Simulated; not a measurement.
## LiPd: frozen-core PAW against all-electron methods

```
Li Pd
1.0
     2.76700    0.00000    0.00000
    -1.38350    2.39629    0.00000
     0.00000    0.00000    4.14900
Li Pd
1 1
Cartesian
  1.3835 0.7988 0.0000
  0.0000 0.0000 2.0745
```

Atoms are numbered in the order listed.

Conventional cell: a = 2.767 Å, b = 2.767 Å, c = 4.149 Å, α = 90.00°, β = 90.00°, γ = 120.00°. Li (atom 1) has 6 Pd at 2.62 Å and 6 Li at 2.77 Å as nearest neighbours. Around Pd (atom 2) lie 6 Li at 2.62 Å and 6 Pd at 2.77 Å.

The cell is COD entry 1540314, as deposited and not checked against the literature; nothing was relaxed.

Spin polarisation is left out, and whether a magnetic state lies lower isn't shown here.

Levels of theory: DFT, PBE, PAW with the program's default frozen-core files, scalar-relativistic; DFT, PBE, all-electron LAPW, scalar-relativistic.

For PAW: a Γ-centred 14×14×8 k mesh, Fermi–Dirac smearing of 0.05 eV, cutoff 420 eV, no spin polarisation. LAPW targets a basis error of 0.25 meV/atom. The runs share mesh, smearing and spin set-up. Plane-wave (PAW) pressures include the program's estimate of the Pulay term.

Stress and pressure are positive in compression.

Levels count from the Fermi level.

```json
{"quantity": "pressure (GPa)", "PAW": "2.35", "LAPW": "2.32"}
{"quantity": "stress xx (GPa)", "PAW": "?", "LAPW": "?"}
{"quantity": "stress zz (GPa)", "PAW": "1.44", "LAPW": "1.44"}
{"quantity": "highest filled level at A (eV)", "PAW": "-1.105", "LAPW": "-1.104"}
{"quantity": "lowest empty level at A (eV)", "PAW": "13.214", "LAPW": "13.216"}
{"quantity": "highest filled level at K (eV)", "PAW": "-2.548", "LAPW": "-2.548"}
{"quantity": "lowest empty level at K (eV)", "PAW": "3.224", "LAPW": "3.222"}
```

Q: Give the missing entry: row "stress xx (GPa)", column "LAPW".

A: 2.75.

Q: Give the missing entry: row "stress xx (GPa)", column "PAW".

A: 2.80.

Of two timed runs behind this (inputs of 2 atoms), the shorter took 29 s of wall time and the longer 89 s, on one thread of Arm Neoverse N1. Launch command: `dft run input.yaml --threads 1 --pin off --max-ram 2048MiB --backend cpu --events-out ev --progress --plain --runs-dir out`. The hosts were shared, so the times are rough. The program was a development build.
